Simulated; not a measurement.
Input and command of a plane-wave DFT calculation:

```yaml
crystal:
  lattice:
    - [3.004, 0.0, 0.0]
    - [0.0, 3.004, 0.0]
    - [0.0, 0.0, 3.004]
  atoms:
    - { symbol: Ga, position: [0.0, 0.0, 0.0] }
    - { symbol: Ir, position: [0.5576581494, 0.5576581494, 0.5576581494] }
basis:
  ecutwfc: 420
kpoints:
  mp_grid: { grid: [16, 16, 16] }
hamiltonian:
  xc: pbesol
scf:
  occupations: { method: gaussian, width: 0.15 }
output:
  forces: true
  stress: true
  eigenvalues: true
```

```bash
dft run input.yaml --threads 1 --pin off --max-ram 2560MiB --backend cpu --events-out ev --progress --plain --runs-dir out
```

Processor: Arm Neoverse V2, 1 thread, on a host shared with other jobs.

Task: Estimate time, memory and problem size.

Result: About 15 s on 1 thread of Arm Neoverse V2, on a shared host, peak memory 0.48 GiB. It solves 19 bands at 417 k points (the mesh reduced by symmetry) with about 515 plane waves, in 6 SCF iterations.
